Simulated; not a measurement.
MgIn2O4 (Imma) from a database structure, relaxed with r2SCAN. Space group Imma (No. 74), orthorhombic; a = 6.240 Å, b = 6.359 Å, c = 8.845 Å in the conventional setting, 12.53 Å³ an atom. Mg is surrounded by 6 O at 2.11–2.12 Å; In is surrounded by 4 O at 2.07–2.08 Å; In is surrounded by 6 O at 2.15–2.17 Å; O is surrounded by 2 In at 2.07–2.15 Å and 2 Mg at 2.12 Å; O is surrounded by 3 In at 2.08–2.17 Å and 1 Mg at 2.11 Å.

```cif
data_structure
_symmetry_space_group_name_H-M 'P 1'
_symmetry_Int_Tables_number 1
_cell_length_a 6.2772
_cell_length_b 6.2772
_cell_length_c 6.2772
_cell_angle_alpha 120.391
_cell_angle_beta 119.140
_cell_angle_gamma 90.410
_cell_volume 175.49
loop_
_atom_site_label
_atom_site_type_symbol
_atom_site_fract_x
_atom_site_fract_y
_atom_site_fract_z
_atom_site_occupancy
Mg1 Mg 0.50000 0.50000 0.50000 1
Mg2 Mg 0.50000 0.00000 0.00000 1
In1 In 0.88087 0.13087 0.75000 1
In2 In 0.11913 0.86913 0.25000 1
In3 In 0.00000 0.50000 0.50000 1
In4 In 0.50000 0.50000 0.00000 1
O1 O 0.26696 0.74279 0.52417 1
O2 O 0.71862 0.74279 0.97583 1
O3 O 0.26190 0.27617 0.51427 1
O4 O 0.73810 0.25237 0.01427 1
O5 O 0.26190 0.74763 0.98573 1
O6 O 0.73810 0.72383 0.48573 1
O7 O 0.28138 0.25721 0.02417 1
O8 O 0.73304 0.25721 0.47583 1
```

4 runs of the program on this cell differ in the functional (and in the settings that go with it). Levels are in eV from each run's valence top; v1 is the last filled band, c1 the first empty one.

Run A, mean stress -0.7 GPa (compression positive):
```
point     v5     v3     v1    c1    c2    c3
    Γ  -0.42  -0.26   0.00  2.97  6.14  7.18
    X  -0.63  -0.53  -0.23  5.99  6.37  7.90
   F₂  -0.91  -0.70  -0.17  6.09  6.39  6.91
   Y₀  -0.75  -0.60  -0.34  5.97  6.50  7.97
    R  -0.65  -0.44  -0.11  5.51  5.53  7.73
    W  -1.03  -0.76  -0.27  6.27  6.27  7.68
```

Run B, mean stress +5.5 GPa (compression positive):
```
point     v5     v3     v1    c1    c2    c3
    Γ  -0.30  -0.21   0.00  1.49  4.38  5.49
    X  -0.53  -0.49  -0.20  4.35  4.71  6.05
   F₂  -0.84  -0.57  -0.16  4.45  4.71  5.24
   Y₀  -0.68  -0.47  -0.26  4.33  4.81  6.13
    R  -0.64  -0.40  -0.09  3.90  3.94  5.91
    W  -0.90  -0.68  -0.26  4.61  4.61  5.93
```

Run C, mean stress 0.0 GPa (compression positive):
```
point     v5     v3     v1    c1    c2    c3
    Γ  -0.33  -0.22   0.00  2.01  5.08  6.15
    X  -0.53  -0.51  -0.21  4.87  5.26  6.72
   F₂  -0.85  -0.60  -0.17  4.98  5.25  5.85
   Y₀  -0.70  -0.50  -0.29  4.85  5.38  6.80
    R  -0.64  -0.42  -0.10  4.43  4.50  6.57
    W  -0.93  -0.70  -0.26  5.14  5.14  6.59
```

Run D, mean stress -0.8 GPa (compression positive):
```
point     v5     v3     v1    c1    c2    c3
    Γ  -0.42  -0.26   0.00  3.67  6.89  7.92
    X  -0.64  -0.53  -0.23  6.75  7.13  8.68
   F₂  -0.91  -0.71  -0.17  6.85  7.15  7.68
   Y₀  -0.76  -0.61  -0.34  6.74  7.27  8.73
    R  -0.65  -0.44  -0.10  6.26  6.28  8.50
    W  -1.04  -0.76  -0.28  7.04  7.04  8.45
```

Question: Match the runs to PBE, r2SCAN, HSE06, PBE0.

Answer: A is HSE06, B is PBE, C is r2SCAN, D is PBE0. In order of the gap: PBE 1.49, r2SCAN 2.01, HSE06 2.97, PBE0 3.67 eV. The stress vanishes for r2SCAN, which relaxed the cell.

The values are computed, spin-unpolarised, and not measurements.

Spin-orbit coupling is left out.

The program warns that its thresholds are loose for a hybrid's stress.

The meshes of the hybrids are coarse, so their gaps aren't converged to the digits shown.

Wall-clock times with 14 atoms in the input: r2SCAN single point, 8.3 s; PBE relaxation, 18 s; PBE band structure, 20 s; r2SCAN relaxation, 42 s; PBE0 single point, 98 s; HSE06 single point, 2 min. They ran on one NVIDIA H100 GPU, with 2 threads of AMD EPYC 7R13 (Zen 3). This isn't a like-for-like benchmark. The hosts were shared, and the program was a development build.
